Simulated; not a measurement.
# Li2CuO2 (Immm): from the listed cell to zero pressure, part 2 of 4

Where does the pressure of Li2CuO2 (Immm) vanish?

DFT PBE+U (U_eff = 4 eV on Cu 3d), scalar-relativistic, plane waves, PAW. The steps go on from the part before.

## Step 3: The same volume, run 2

input.yaml reads:

```yaml
crystal:
  lattice:
    - [-1.43011, 1.827235, 4.6887]
    - [1.43011, -1.827235, 4.6887]
    - [1.43011, 1.827235, -4.6887]
  atoms:
    - { symbol: Li, position: [0.7869, 0.2869, 0.5] }
    - { symbol: Li, position: [0.2131, 0.7131, 0.5] }
    - { symbol: Cu, position: [0.5, 0.0, 0.5], spin: 1.0 }
    - { symbol: O, position: [0.3577, 0.3577, 0.0] }
    - { symbol: O, position: [0.6423, 0.6423, 0.0] }
basis:
  ecutwfc: 420
  ecutrho_ratio: 4
kpoints:
  mp_grid: { grid: [8, 8, 8] }
hamiltonian:
  xc: pbe
  hubbard: { sites: [{ species: Cu, l: d, u_eff: 4.0 }] }
scf:
  occupations: { method: gaussian, width: 0.05 }
  lower_state_search: "off"
output:
  forces: true
  stress: true
  eigenvalues: true
  populations: true
  hubbard: { sites: [{ species: Cu, l: d }] }
magnetization:
  spin_polarized: true
checkpoint:
  read: start.run
  write: ck
  compress: false
  write_wavefunctions: false
  write_every: 100000
```

start.run holds the state that an earlier run reached from these same starting moments.

Launch:

```
$ dft run input.yaml --threads 4 --pin off --max-ram 10240MiB --backend cpu --events-out ev --progress --plain --runs-dir out
```

Standard output:

```text
Warning: RAYON_NUM_THREADS=4 ignored (pool sized by the plan → 4); use --threads N
basis.fft_grid_basis auto: the FFT boxes are laid along the combinations [[1, 0, 1], [0, 1, 1], [0, 0, 1]] of the cell's own vectors, 3.654, 2.860 and 5.231 Å long. The dense box has 25×20×36 points. Along the cell's own vectors, as sized, it would have 36×36×36, 2.59 times as many. Of the 8 symmetry operations that the crystal satisfies within crystal.symmetry.tolerance (time reversal apart; of a slab, those that keep its plane) the dense box along the cell's own vectors carries 8, and the one as laid loses 6 of those. basis.fft_grid_basis: typed keeps the cell's own vectors: state it where this run's energies or levels are differenced outside the engine with another run's, or held beside a run that keeps those vectors.
Li: projections on atomic orbitals take those of the free atom 1s2 2s1, of charge +0.00 (hamiltonian.pseudopotentials.projection_atoms); the dataset's partial waves leave at most 8.9e-11 of an orbital's norm unspanned inside its sphere
Cu: projections on atomic orbitals take those of the free atom [Ne] 3s2 3p6 3d10 4s1, of charge +0.00 (hamiltonian.pseudopotentials.projection_atoms); the dataset's partial waves leave at most 2.0e-6 of an orbital's norm unspanned inside its sphere
O: projections on atomic orbitals take those of the free atom [He] 2s2 2p4, of charge +0.00 (hamiltonian.pseudopotentials.projection_atoms); the dataset's partial waves leave at most 1.9e-8 of an orbital's norm unspanned inside its sphere
Engine: dft, x86_64-unknown-linux-gnu
Pseudopotentials: kind: paw
Pseudopotential: Li, paw, valence charge 3, recommended cutoff 420 eV (normal), Li.paw
Pseudopotential: Cu, paw, valence charge 19, recommended cutoff 420 eV (normal), Cu.paw
Pseudopotential: O, paw, valence charge 6, recommended cutoff 420 eV (normal), O.paw
Functional definition: PBE
  parameter kappa = 0.804
  parameter beta = 0.06672455060314922
  exchange = pbe_x(kappa = kappa, mu = beta*pi^2/3)
  correlation = pbe_c(beta = beta)
Crystal: 5 atoms, lattice volume = 49.009 Å³
Basis set: ecut = 420 eV, 949 PW (Γ), FFT grids on a1+a3, a2+a3, a3, exchange–correlation on 50×40×72 points (8 copies of the dense FFT grid, shifted against one another)
Bands: 24, of which v1, the nominal top of the filled ones, is band 19 counted from 1 (18 counted from 0)
Symmetry: 8 space group operations
Space group: Immm (ITA 71), of the structure as read, at distance tolerance 3.7e-5 Å
Magnetic group: BNS 71.533 (UNI 631), of the structure as read, at distance tolerance 3.7e-5 Å
k-points: 95 of 512
Non-local potential: Li, projectors of the file, l = 0: 3, l = 1: 2, l = 2: 1
Non-local potential: Cu, projectors of the file, l = 0: 3, l = 1: 2, l = 2: 3, l = 3: 1
Non-local potential: O, projectors of the file, l = 0: 2, l = 1: 2, l = 2: 1
PAW form: soft (Blöchl's): semilocal exchange-correlation on the pseudo side does not see the compensation charge
PAW one-centre angular grid: Li, 110 points (default); XC on 64 Gauss nodes
PAW one-centre angular grid: Cu, 590 points (default); XC on 64 Gauss nodes
PAW one-centre angular grid: O, 110 points (default); XC on 64 Gauss nodes
Initial density: read from a saved state, or passed on in memory by an earlier SCF of this step, an earlier step, the calling program or the single point that the run made first
Stability of the state it starts from, as read at its close in the collinear treatment: not read negative (Ritz values of 1 − χ₀K, real part plus size of imaginary part, from 0.80 to 0.89, by its mixing steps under the symmetry group of the SCF that read it); its run was given moments
Starting moments: Σ|m| = 1 μB on 1 of 5 sites; this step starts from the density that it was given
Initial wavefunctions: pseudopotential atomic-orbital guess
Functional: x = pbe(κ = 0.804, μ = 0.2195149727645171), c = pbe(β = 0.06672455060314922)
iter 1 solved again at ethr=7.28e-8 eV; its pass at ethr=3.10e-3 eV (dr2=2.69e-5 eV) is discarded
SCF iter   1: F=—  HF=-8170.712588 eV  |F-HF|=—  |Δ(HF+E_count)|=         —  Δρ=1.29e-5 (↑1.29e-5 ↓8.16e-6)  dr2=1.19e-7  dr2_m=1.31e-8  M=1.000 μB ∫|m|=1.091 μB  β_m=0.30  ethr=7.28e-8  ⟨swp⟩=3.0  Hψ=29902  notcnv=0
preconditioner: auto → none  [insulator: Δε(μ)=0.690 eV  Ē_g=13.437 eV  σ=0.050 eV  W_gap=1.00  n_scr=10 (ndim 8)  ℏωp=26.5 eV  f_vac=0.100  D(μ)=0.00/eV (n_scr^D=0)  ε∞_Penn≈4.9]
iter 2 did not close the SCF: its close was put off for a magnetic moment that had not settled (scf_convergence_deferred on its scf_iter line)
SCF iter   2: F=-8170.712588 eV  HF=-8170.712588 eV  |F-HF|=2.00e-8  |Δ(HF+E_count)|=   1.54e-9  Δρ=7.28e-6 (↑7.28e-6 ↓5.51e-6)  dr2=2.15e-8  dr2_m=8.65e-9  M=1.000 μB ∫|m|=1.091 μB  β_m=0.36  ethr=2.70e-10  ⟨swp⟩=4.1  Hψ=18537  notcnv=0
SCF iter   3: F=-8170.712588 eV  HF=-8170.712588 eV  |F-HF|=7.86e-9  |Δ(HF+E_count)|=   1.43e-8  Δρ=4.84e-6 (↑4.84e-6 ↓2.43e-6)  dr2=5.76e-9  dr2_m=3.54e-9  M=1.000 μB ∫|m|=1.091 μB  ethr=5.80e-11  ⟨swp⟩=2.0  Hψ=13257  notcnv=0
SCF 1 converged in 3 iterations: F = -8170.712588 eV  dr2 = 5.76e-9
SCF converged after 3 iterations
Magnetization: 1.0000 μB (19.0000 up, 18.0000 down)
Absolute magnetization: 1.0784 μB (∫|ρ↑−ρ↓|, with the PAW one-centre terms)
Spin contamination: 0.0015 ħ² per cell (⟨S²⟩ above its minimum at these occupations)
Per-site moments (μB) at R_I (Å): [(0.005113809521470065, 0.8019468298380016), (0.005113809521470067, 0.8019468298380016), (0.5985858362332834, 0.8068407946907185), (0.18090673733643156, 0.8019468298380016), (0.18090673733643145, 0.8019468298380016)]
Free energy (F): -8170.712588 eV
Harris-Foulkes:  -8170.712588 eV  (|F-HF|=7.86e-9)
Internal energy: -8170.712588 eV  (E = F + TS)
E sigma→0 (E₀):  -8170.712588 eV
Fermi energy:    7.139457 eV
--- Per-component energies (eV) ---
  E_band       = -717.293414
  E_kinetic    = 694.612542
  E_local      = -6642.010594  (includes V_loc(G=0)·N_el)
  E_nonlocal   = 418.723271
  E_hartree    = 2851.836337
  E_xc         = -259.585148
  E_vxc        = -332.802949  (∫ρ·V_xc dr)
  E_hubbard    = 0.635697  (on-site DFT+U / exact-exchange correction)
  E_vhub       = -17.480781  (the Hubbard potential's part of the band-sum identity)
  E_paw        = -2017.990728  (= ΣΔE_a)
  E_vpaw       = -542.010943  (= ΣTr[D̂ρ^β])
  E_aug_tail   = 0.005220  (compensation charges beyond the density's cutoff)
  E_ewald      = -3216.939185
  E_smearing   = -0.000000  (= −TS)
  E_closure    = 0.000000  (closes the sum)
  Σ components = -8170.712588   (vs F -8170.712588, Δ=0.00e0)
--- Forces (eV/Å), atoms counted from 1 ---
  atom   1  Li     0.00000000     0.00000000     0.08636396
  atom   2  Li     0.00000000     0.00000000    -0.08636396
  atom   3  Cu     0.00000000     0.00000000    -0.00000000
  atom   4  O      0.00000000     0.00000000    -0.40203279
  atom   5  O      0.00000000     0.00000000     0.40203279
  max |Σ_I F_I| component: 1.11e-16 eV/Å
--- Stress (GPa, compression-positive) ---
        5.715495       0.000000       0.000000
        0.000000       1.629783       0.000000
        0.000000       0.000000       3.606574
  P = ⅓ Tr σ = 3.6506 GPa (36.506 kbar)
--- Band table (eV; the first three rows and the last of 190) ---
  k-point 0 ↑: bands = ["-106.0278", "-63.6787", "-63.6685", "-62.7903", "-37.3680", "-37.2130", "-11.5207", "-10.5980", "0.1693", "0.2253", "1.4514", "2.1680", "2.5650", "3.4156", "4.0177", "4.3352", "4.7522", "4.7905", "6.2817", "9.0575", "12.5754", "16.8739", "17.2143", "18.2742"]
  k-point 1 ↑: bands = ["-106.0275", "-63.6785", "-63.6707", "-62.7902", "-37.3539", "-37.2218", "-11.4172", "-10.6144", "0.2874", "0.3642", "1.5221", "2.1081", "2.3268", "3.2718", "4.1299", "4.1488", "4.4400", "4.5728", "6.2593", "9.6281", "13.2782", "15.6585", "18.0374", "18.1949"]
  k-point 2 ↑: bands = ["-106.0270", "-63.6779", "-63.6760", "-62.7900", "-37.3201", "-37.2426", "-11.1536", "-10.6544", "0.4708", "0.8522", "1.6874", "1.7349", "1.7773", "3.2219", "3.4426", "3.8932", "4.3934", "4.5689", "6.2376", "10.3288", "14.5579", "15.3101", "17.2226", "17.3326"]
  k-point 94 ↓: bands = ["-105.2168", "-62.6486", "-62.6373", "-62.4973", "-37.3588", "-37.2062", "-10.9968", "-10.5577", "0.8748", "2.1362", "2.6483", "2.9320", "2.9765", "2.9937", "3.6381", "4.1665", "4.6205", "5.5735", "8.5103", "10.3353", "12.7481", "16.5974", "17.6599", "18.4088"]
Occupation matrices written to <dir>
--- Löwdin populations: 5 sites ---
  site symbol       q [e]    m [muB]
     0     Li      2.2846    -0.0002
     1     Li      2.2846    -0.0002
     2     Cu     17.9540     0.5261
     3      O      7.1085     0.2334
     4      O      7.1085     0.2334
  spilling = 0.007023 (of n_electrons = 37.000000)
--- Occupation matrices: 1 shell (run DFT+U table (all-electron-ortho-atomic); ε = 8.84e-4) ---
  Cu2 d_3D: site group D2h (mmm)
  Cu2 d_3D up     Tr n = 4.9628  λ = 0.974 0.994 0.998 0.998 0.999  [x2-y2 0.86 Ag(1.00) | xz 1.00 B2g(1.00) | 3× yz 0.33 Ag(0.33)]
  Cu2 d_3D dn     Tr n = 4.4133  λ = 0.448 0.970 0.998 0.999 0.999  [xz 1.00 B2g(1.00) | x2-y2 0.86 Ag(1.00) | z2 0.86 Ag(1.00) | 2× yz 0.50 B1g(0.50)]
  Tr n, λ and their labels are of the run-group-symmetrised matrices; stabiliser: 8 of 16 elements of G0×{1,Θ} (closed), max defect 1.2e-15 at τ = 1.9e-4
```

Wall time 2.9 s (4 threads of Intel Xeon Platinum 8488C (Sapphire Rapids), shared host); peak memory 0.59 GiB.

Result: volume 9.802 Å³/atom, pressure 3.65 GPa, mesh gap 0.69 eV, moments in the atoms' spheres Cu 0.60; O 0.18 μB.

(Continued in part 3 of 4.)
